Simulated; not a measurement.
Polymorphs of Sc₂Al

The calculation used an electronic-structure code, DFT PBE, scalar-relativistic, plane waves, PAW. Settings: cutoff 420 eV, Γ-centred meshes spaced at most about 0.3 Å⁻¹, and about 0.25 Å⁻¹ or finer for metals (2π included), Gaussian smearing. Spin is collinear in cells that carry moments; the others ran without spin or lost their moments.

Energies over the elements count from the elements' standard structures at the same level, with no fitted energy shifts.

These are static total energies at zero pressure. Only the structures computed here compete, so a lower one can exist. For metals, differences of a few meV/atom aren't resolved. Another magnetic order may lie lower.

Invented guesses and database cells were relaxed alike, and ends that match in structure, energy and magnetic state were merged. ΔE counts from the first row. Coordination counts all near atoms (those within 1.25 times the shortest distance at each site; a plus sign parts nearer from farther groups; a slash parts the counts of unlike sites). The ends were matched against large subsets of the Crystallography Open Database and the Materials Project, so a missing match doesn't prove that a structure is unreported.

```tsv
#	reached from	type and space group	atoms	Å³/atom	coordination	ΔE (meV/atom)	gap on mesh (eV)	moments	in databases	checks
1	a Materials Project cell	Ni2In, P6_3/mmc (No. 194)	6	21.3	Sc 11/14, Al 11	0	0.00	none	Materials Project	no imaginary mode on a 2×2×1 q mesh
2	MoSi2 (C11b) type (I4/mmm)	I4/mmm (No. 139)	3	21.3	Sc 12, Al 12	43	0.00	none	no match	no imaginary mode at Γ (other wave vectors untested)
3	Sc and Al ordered on bcc sites	P-3m1 (No. 164)	3	21.4	Sc 14, Al 6+2+6	130	0.00	none	no match	-
4	Sc and Al ordered on hcp sites	P-62m (No. 189)	6	21.9	Sc 10+2/12, Al 12	174	0.00	parallel, 0.3 μB	no match	-
5	cadmium chloride type (R-3m)	R-3m (No. 166)	3	22.2	Sc 3+9, Al 6+6	195	0.00	none	no match	-
6	Sc and Al ordered on hcp sites	P-6m2 (No. 187)	6	22.2	Sc 12, Al 12	231	0.00	parallel, 0.2 μB	no match	-
7	random cell	P4/mmm (No. 123)	3	22.4	Sc 9, Al 12	241	0.00	none	no match	-
8	random cell	P-6m2 (No. 187)	6	22.2	Sc 12, Al 12	242	0.00	parallel, 0.3 μB	no match	-
9	Sc and Al ordered on hcp sites	P-3m1 (No. 164)	6	22.1	Sc 12, Al 12	268	0.00	none	no match	-
10	CaCl2 type (Pnnm), changed on relaxing	Immm (No. 71)	3	22.9	Sc 11, Al 10	282	0.00	none	no match	-
11	cubic Laves (C15) type (Fd-3m)	cubic Laves (C15), Fd-3m (No. 227)	6	22.2	Sc 6+6, Al 16	558	0.00	none	no match	-
12	random cell	P6/mmm (No. 191)	6	36.5	Sc 2/8, Al 2	1185	0.00	none	no match	-
13	random cell	P4/mmm (No. 123)	3	29.1	Sc 4/6, Al 2	1296	0.00	parallel, 0.2 μB	no match	-
```

The lowest: Space group P6_3/mmc (No. 194), hexagonal, a = 4.899 Å, c = 6.160 Å. Around Sc on a site of symmetry -3m lie 8 Sc at 3.08–3.22 Å and 6 Al at 3.22 Å; Sc on a site of symmetry -6m2 has 3 Al at 2.83 Å, 2 Al at 3.08 Å and 6 Sc at 3.22 Å; Al has 3 Sc at 2.83 Å and 8 Sc at 3.08–3.22 Å. Its energy over the elements is −0.35 eV/atom. Whether it is stable depends on the other phases of the system, which aren't compared here. Materials Project cells can be hypothetical, and an observed structure of this formula, if there is one, may be missing.

```cif
data_structure
_symmetry_space_group_name_H-M 'P6_3/mmc'
_symmetry_Int_Tables_number 194
_cell_length_a 4.8987
_cell_length_b 4.8987
_cell_length_c 6.1598
_cell_angle_alpha 90.000
_cell_angle_beta 90.000
_cell_angle_gamma 120.000
_cell_volume 128.01
loop_
_atom_site_label
_atom_site_type_symbol
_atom_site_symmetry_multiplicity
_atom_site_Wyckoff_symbol
_atom_site_fract_x
_atom_site_fract_y
_atom_site_fract_z
_atom_site_occupancy
Sc1 Sc 2 a 0.00000 0.00000 0.00000 1
Sc2 Sc 2 d 0.33333 0.66667 0.75000 1
Al1 Al 2 c 0.33333 0.66667 0.25000 1
```

The second: Space group I4/mmm (No. 139), tetragonal, a = 3.169 Å, c = 12.729 Å. Around Sc lie 4 Al at 2.98 Å and 8 Sc at 3.17–3.31 Å; around Al lie 8 Sc at 2.98 Å and 4 Al at 3.17 Å. Counting all near atoms, the first has Sc 11/14, Al 11 and the second has Sc 12, Al 12. Shaken at random and relaxed again, row 1 came back. Shaken at random and relaxed again, row 2 came back. Shaken at random and relaxed again, row 9 came back. Cells without such a test can be saddle points. Some types were kept out of the candidates beforehand, so the set may lack a known form.
